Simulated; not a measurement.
## SCF questions for V2O5

V2O5 is taken as an experimental structure (space group Pmmn), 14 atoms in the cell. Source: COD entry 2020756, which need not be the ambient phase.

```xyz
14
Lattice="3.5640 0.0000 0.0000 0.0000 11.5120 0.0000 0.0000 0.0000 4.3680" Properties=species:S:1:pos:R:3 pbc="T T T"
V     0.0000    9.7988    0.4731
V     0.0000    1.7132    0.4731
V     1.7820    4.0428    3.8949
V     1.7820    7.4692    3.8949
O     0.0000    9.8347    2.0486
O     0.0000    1.6773    2.0486
O     1.7820    4.0787    2.3194
O     1.7820    7.4333    2.3194
O     0.0000    7.8408    4.3549
O     0.0000    3.6712    4.3549
O     1.7820    2.0848    0.0131
O     1.7820    9.4272    0.0131
O     0.0000    0.0000    4.3636
O     1.7820    5.7560    0.0044
```

Numbers behind element symbols give the atom's place in this list.

These are results of DFT, PBE, PAW, plane waves, scalar-relativistic, not measurements.

| Setting | Value |
| --- | --- |
| Plane-wave cutoff | 420 eV |
| k-point mesh | 6×2×5 (Γ-centred) |
| Occupations | Fermi–Dirac smearing, 0.05 eV |
| Spin | collinear, starting moments V1 2.00, V2 2.00, V3 2.00, V4 2.00 μB |

The starting density is a sum of atomic densities. β is the mixing step of the charge; the magnetisation has a step of its own, which the program sets unless it is named.

Gaps of semilocal functionals run low against measured ones. Only one magnetic start was run, with no search, so the state need not be the lowest.

Default run: converged in 19 iterations, non-magnetic, a gap of 1.88 eV on the k-mesh. The search for lower states is off, and runs that name a mixer don't switch to direct minimisation.

Task: What happens with Broyden, β 0.7, preconditioner LDOS (limit 50 iterations)?

Result: Converged in 17 iterations: the same free energy.

Task: Change to Methfessel–Paxton smearing, width 2.0 eV (limit 50 iterations). Does it converge, and to what?

Result: Converged in 18 iterations: free energy shifted by +145 meV/atom, zero-width estimate shifted by +54.5 meV/atom, so these numbers say nothing of the material, forces change by up to 0.879 eV/Å, pressure 1.1 GPa against 4.0.

Task: What happens with MSR1 mixing, preconditioner Resta (limit 50 iterations)?

Result: Converged in 19 iterations: the same free energy.

The run was started with:
```sh
dft run input.yaml --threads 2 --pin off --max-ram 5120MiB --backend cpu --events-out ev --progress --plain --runs-dir out
```

Machine: 2 threads of Intel(R) Xeon(R) Platinum 8259CL CPU @ 2.50GHz (Skylake/Cascade Lake), with other jobs on the host.

Task: About how long does the default run take there, and how much memory does it need?

Result: 64 s, 0.81 GiB (19 iterations, 24 k-points after symmetry).
